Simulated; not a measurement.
## GaI3: competing structures

Computed with DFT PBE, scalar-relativistic, plane waves, PAW. All cells share a 420 eV cutoff and Γ-centred k meshes spaced at most about 0.3 Å⁻¹ (about 0.25 or finer for metals, 2π included). No spin polarisation.

The zero of energy is the elements' standard structures at the same level; no fitted shifts are applied.

Temperature and zero-point effects are left out. The comparison covers the computed candidates alone. No dispersion correction is applied, so the spacing and binding between layers, chains or molecules are poorly described (P2_1/c, P6/mmm), and this can change margins and order among such cells. Spin–orbit coupling, which can matter for I, is left out. Kohn–Sham gaps at this level usually fall short of measured ones. The missing spin–orbit coupling can work the other way here. The zero gap of Pm-3m, P4/mmm, P6/mmm, Fm-3m may come from the functional, which often closes small gaps. The reference form of I is held partly by dispersion forces, which this level lacks.

Invented guesses and database cells were relaxed alike, and ends that match in structure were merged. ΔE counts from the first row. Coordination counts I atoms around Ga (those within 1.25 times the shortest such distance or 1.15 times the sum of covalent radii; a plus sign parts nearer from farther groups; the shortest distance is added where it is long for a bond). The ends were matched against large subsets of the Crystallography Open Database and the Materials Project, so a missing match doesn't prove that a structure is unreported.

```
#                reached from          type and space group  atoms  Å³/atom       coordination  ΔE (meV/atom)  gap on mesh (eV)  in databases
1  a cell as deposited in COD               P2_1/c (No. 14)     16     53.7               Ga 4              0              2.38           COD
2           ReO3 type (Pm-3m)         ReO3, Pm-3m (No. 221)      4     46.4               Ga 6            357              0.00      no match
3         Cu3Pd type (P4/mmm)              P4/mmm (No. 123)      4     35.1  Ga 8+4 from 3.6 Å            612              0.00      no match
4                 random cell              P6/mmm (No. 191)      4     41.9   Ga 12 from 4.0 Å            647              0.00      no match
5    BiF3 (D0_3) type (Fm-3m)  BiF3 (D0_3), Fm-3m (No. 225)      4     35.0  Ga 8+6 from 3.6 Å            694              0.00      no match
```

The lowest: Space group P2_1/c (No. 14), monoclinic, a = 10.318 Å, b = 6.938 Å, c = 12.644 Å, β = 108.4°. Around Ga lie 2 I at 2.52 Å and 2 I at 2.71–2.72 Å; around I on its first site lies 1 Ga at 2.52 Å; I on its second site has 1 Ga at 2.52 Å; around I on its third site lie 2 Ga at 2.71–2.72 Å. Its energy over the elements is −0.501 eV/atom. It is a structure that the Crystallography Open Database (COD) lists.

```
Ga I
1.0
    10.31815    0.00000    0.00000
     0.00000    6.93846    0.00000
    -3.99473    0.00000   11.99633
Ga I
4 12
Cartesian
  1.7475 6.8681 0.5723
  6.5733 3.3989 5.4259
  4.5759 0.0703 11.4241
  -0.2498 3.5396 6.5704
  2.5191 1.3789 2.4780
  5.8017 4.8481 3.5202
  3.8043 5.5596 9.5184
  0.5217 2.0904 8.4761
  -0.6248 5.3178 11.4319
  4.9509 1.8486 6.5625
  6.9483 1.6207 0.5644
  1.3725 5.0899 5.4338
  -3.5110 1.4367 10.6988
  7.8371 4.9060 7.2957
  9.8344 5.5017 1.2976
  -1.5137 2.0325 4.7006
```

The second: Space group Pm-3m (No. 221), cubic, a = 5.704 Å. Around Ga lie 6 I at 2.85 Å; I has 2 Ga at 2.85 Å. Counting I atoms around Ga, the first has Ga 4 and the second has Ga 6. Cells relaxed within their symmetry can be saddle points.

```cif
data_structure
_symmetry_space_group_name_H-M 'Pm-3m'
_symmetry_Int_Tables_number 221
_cell_length_a 5.7043
_cell_length_b 5.7043
_cell_length_c 5.7043
_cell_angle_alpha 90.000
_cell_angle_beta 90.000
_cell_angle_gamma 90.000
_cell_volume 185.62
loop_
_atom_site_label
_atom_site_type_symbol
_atom_site_symmetry_multiplicity
_atom_site_Wyckoff_symbol
_atom_site_fract_x
_atom_site_fract_y
_atom_site_fract_z
_atom_site_occupancy
Ga1 Ga 1 a 0.00000 0.00000 0.00000 1
I1 I 3 d 0.50000 0.00000 0.00000 1
```

Some structure types and database cells were kept out of the candidates from the start, so a known form may be missing.
